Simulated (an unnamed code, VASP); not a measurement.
One calculation of PtS2, two programs

INCAR

```
ALGO     = Fast           # electronic algorithm
EDIFF    = 1E-6           # SCF threshold, eV
EDIFFG   = -0.005         # ionic threshold
ENCUT    = 600            # plane-wave cutoff, eV
GGA      = RE             # functional
IBRION   = 2              # ionic algorithm
ISIF     = 3              # what is computed and relaxed
ISMEAR   = -1             # smearing method
LASPH    = True           # aspherical terms in the spheres
LCHARG   = False          # write CHGCAR
LREAL    = False          # projectors in reciprocal space
LWAVE    = False          # write WAVECAR
NELM     = 60             # most SCF steps
NSW      = 60             # ionic steps
PREC     = Accurate       # precision mode
SIGMA    = 0.05           # smearing width, eV
```

File KPOINTS:

```
k-points
0
Gamma
  9 9 5
```

POSCAR

```
PtS2
1.0
    3.5432000000      0.0000000000      0.0000000000
   -1.7716000000      3.0685012107      0.0000000000
    0.0000000000      0.0000000000      5.0388000000
Pt S
1 2
Direct
    0.0000000000      0.0000000000      0.0000000000
    0.6666666667      0.3333333333      0.7730000000
    0.3333333333      0.6666666667      0.2270000000
```

File input.yaml:

```yaml
crystal:
  lattice:
    - [3.5432, 0.0, 0.0]
    - [-1.7716, 3.0685012107, 0.0]
    - [0.0, 0.0, 5.0388]
  atoms:
    - { symbol: Pt, position: [0.0, 0.0, 0.0] }
    - { symbol: S, position: [0.6666666667, 0.3333333333, 0.773] }
    - { symbol: S, position: [0.3333333333, 0.6666666667, 0.227] }
hamiltonian:
  xc: revpbe
  pseudopotentials: { kind: paw }
kpoints:
  mp_grid: { grid: [9, 9, 5] }
scf:
  occupations: { method: fermi_dirac, width: 0.05 }
output:
  forces: true
  stress: true
relax:
  f_tol: 0.01
  max_steps: 40
  cell: { stress_tol: 0.05 }
```

Alike in both runs: task relaxation of cell and atoms; functional revPBE; k mesh 9 × 9 × 5; occupations fermi-dirac, width 0.05 eV; no spin polarisation.

|  | VASP | unnamed code |
| --- | --- | --- |
| version | VASP 6.6.1 | unnamed code |
| potentials or method | VASP PAW PBE potentials, release 64 (Pt, S) | unnamed-code PAW |
| plane-wave cutoff (eV) | 600 | 420 |
| valence electrons in the cell | 22 | 30 |

The unnamed code gave:

| Quantity | Value |
| --- | --- |
| relaxed volume (Å³/atom) | 29.45 |
| relaxed cell length with the largest relative difference (Å) | 7.893 |
| energy change over the relaxation (meV/atom) | -119 |

Task: Estimate VASP's values.

Result: Relaxed volume (Å³/atom): 26.18; relaxed cell length with the largest relative difference (Å): 7.032; energy change over the relaxation (meV/atom): -109.

One of these differences is far larger than is usual between the two programs; its cause wasn't traced. The two sets of potentials don't hold the same shells in valence.

Caveats: the volume moved by over 15 %; spin-orbit coupling is left out, which moves the levels of the heavy elements; this functional lacks dispersion, which binds the layers, so the pressure and a relaxed spacing across them are unreliable, and here the layers came unbound; the PAW data sets were made with another functional, which shifts forces and pressure a little (VASP); an odd mesh through Γ misses points on the zone boundary, where band edges often lie (VASP); the volume moved by +43 % from the deposited cell, more than functionals usually miss (VASP); odd divisions of the mesh miss points on the zone boundary, where band edges often lie, so the gap on the mesh can be too wide (unnamed code). A hybrid or GW would open this gap; revPBE tends to underestimate it. Zero-point motion and thermal expansion aren't in these numbers.

Run times:

|  | VASP | unnamed code |
| --- | --- | --- |
| wall time | not given | 28 s |
| run on | 1 core | 2 threads |
| processor | Intel Xeon Platinum 8488C (Sapphire Rapids) | Intel Xeon Platinum 8488C (Sapphire Rapids) |
| launch command | `mpirun -np 1 vasp_std > vasp.out` | `dft run input.yaml --threads 2 --pin off --max-ram 5632MiB --backend cpu --events-out ev --progress --plain --runs-dir out` |

Each run was timed once on a host shared with other jobs, which can slow it. The unnamed code's time covers its whole relaxation, of 26 steps. The unnamed code was a development build.
